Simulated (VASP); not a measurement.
A run of VASP 6.6.1 is set up as follows.

The input POSCAR:

```
BPO4
1.0
   -2.1660000000      2.1660000000      3.3200000000
    2.1660000000     -2.1660000000      3.3200000000
    2.1660000000      2.1660000000     -3.3200000000
P O B
1 4 1
Direct
    0.0000000000      0.0000000000      0.0000000000
    0.0070000000      0.6090000000      0.8780000000
    0.8710000000      0.9930000000      0.6020000000
    0.7310000000      0.1290000000      0.1220000000
    0.3910000000      0.2690000000      0.3980000000
    0.7500000000      0.2500000000      0.5000000000
```

The input INCAR.step1:

```
PREC = Accurate
ENCUT = 900
EDIFF = 1E-6
ISMEAR = -1
SIGMA = 0.05
LREAL = F
LASPH = T
NELM = 60
ALGO = Fast
ISIF = 2
LWAVE = F
LCHARG = T
GGA = PE
```

File KPOINTS.step1:

```
Automatic mesh
0
Gamma
  9 9 9
```

INCAR.step2

```
PREC = Accurate
ENCUT = 900
EDIFF = 1E-6
ISMEAR = 0
SIGMA = 0.05
LREAL = F
LASPH = T
NELM = 60
ALGO = Fast
ISIF = 2
LWAVE = F
LCHARG = F
GGA = PE
ICHARG = 11
```

The input KPOINTS.step2:

```
path GXYSGZS1NPY1Z,XP
20
line-mode
reciprocal
 0.0000000000  0.0000000000  0.0000000000  G
 0.0000000000  0.0000000000  0.5000000000  X

 0.0000000000  0.0000000000  0.5000000000  X
-0.2128191682  0.2128191682  0.5000000000  Y

-0.2128191682  0.2128191682  0.5000000000  Y
-0.3564095841  0.3564095841  0.3564095841  S

-0.3564095841  0.3564095841  0.3564095841  S
 0.0000000000  0.0000000000  0.0000000000  G

 0.0000000000  0.0000000000  0.0000000000  G
 0.5000000000  0.5000000000 -0.5000000000  Z

 0.5000000000  0.5000000000 -0.5000000000  Z
 0.3564095841  0.6435904159 -0.3564095841  S1

 0.3564095841  0.6435904159 -0.3564095841  S1
 0.0000000000  0.5000000000  0.0000000000  N

 0.0000000000  0.5000000000  0.0000000000  N
 0.2500000000  0.2500000000  0.2500000000  P

 0.2500000000  0.2500000000  0.2500000000  P
 0.5000000000  0.5000000000 -0.2128191682  Y1

 0.5000000000  0.5000000000 -0.2128191682  Y1
 0.5000000000  0.5000000000 -0.5000000000  Z

 0.0000000000  0.0000000000  0.5000000000  X
 0.2500000000  0.2500000000  0.2500000000  P
```

Potentials or basis: VASP PAW PBE potentials, release 64 (P_h, O_h, B_h).

Launch:

```console
$ cat potpaw_PBE.64/P_h/POTCAR potpaw_PBE.64/O_h/POTCAR potpaw_PBE.64/B_h/POTCAR > POTCAR
$ cp INCAR.step1 INCAR
$ cp KPOINTS.step1 KPOINTS
$ mpirun -np 1 vasp_std > vasp.out
$ cp INCAR.step2 INCAR
$ cp KPOINTS.step2 KPOINTS
$ mpirun -np 1 vasp_std > vasp.out
```

**Question.** Estimate the band gap on the k mesh.

**Answer.** 7.50 eV, indirect (least direct gap 7.71 eV).

**Question.** Predict the band gap along the path.

**Answer.** 7.49 eV, indirect (least direct gap 7.71 eV).

Levels at the corners of the path, in eV from the valence-band top:
```tsv
point	band 12	band 13	band 14	band 15	band 16	band 17	band 18	band 19	band 20
Γ	-1.22	-1.22	-1.05	-0.22	-0.22	7.49	8.50	10.55	10.60
X	-2.23	-0.88	-0.60	-0.21	-0.12	9.44	9.72	9.92	10.76
X	-2.23	-0.88	-0.60	-0.21	-0.12	9.44	9.72	9.92	10.77
Y	-2.26	-0.99	-0.84	-0.30	-0.20	9.31	9.67	9.96	10.63
Y	-2.26	-0.99	-0.84	-0.30	-0.20	9.31	9.67	9.96	10.64
S	-1.97	-1.40	-1.24	-0.27	-0.13	9.12	9.51	10.23	10.57
S	-1.97	-1.40	-1.24	-0.27	-0.13	9.12	9.51	10.23	10.57
Γ	-1.22	-1.22	-1.05	-0.22	-0.22	7.49	8.50	10.55	10.59
Γ	-1.22	-1.22	-1.05	-0.22	-0.22	7.49	8.50	10.55	10.56
Z	-2.37	-2.08	-2.06	0.00	0.00	9.56	9.56	10.03	10.05
Z	-2.37	-2.08	-2.06	0.00	0.00	9.56	9.56	10.03	10.05
S1	-1.97	-1.40	-1.24	-0.27	-0.13	9.12	9.51	10.23	10.57
S1	-1.97	-1.40	-1.24	-0.27	-0.13	9.12	9.51	10.23	10.57
N	-1.66	-1.47	-0.80	-0.37	-0.05	8.91	9.74	10.21	10.60
N	-1.66	-1.47	-0.80	-0.37	-0.05	8.91	9.74	10.21	10.61
P	-1.96	-0.99	-0.66	-0.34	-0.25	9.45	9.50	9.97	10.43
P	-1.96	-0.99	-0.66	-0.34	-0.25	9.45	9.50	9.97	10.43
Y1	-2.26	-0.99	-0.84	-0.30	-0.20	9.31	9.67	9.96	10.63
Y1	-2.26	-0.99	-0.84	-0.30	-0.20	9.31	9.67	9.96	10.63
Z	-2.37	-2.08	-2.06	0.00	0.00	9.56	9.56	10.03	10.05
X	-2.23	-0.88	-0.60	-0.21	-0.12	9.44	9.72	9.92	10.76
P	-1.96	-0.99	-0.66	-0.34	-0.25	9.45	9.50	9.97	10.43
```

Caveat: the log is that of the step along the path at fixed density, whose energy, stress, charges and moments have no meaning. Expect the measured gap to be larger: semilocal functionals such as PBE lack the derivative discontinuity.

The PBE band structure behind this (6 atoms in its input) took 9.5 min of wall time on one MPI rank of AMD EPYC 9R45 (Zen 5). The host was shared with other jobs, which can slow a run.
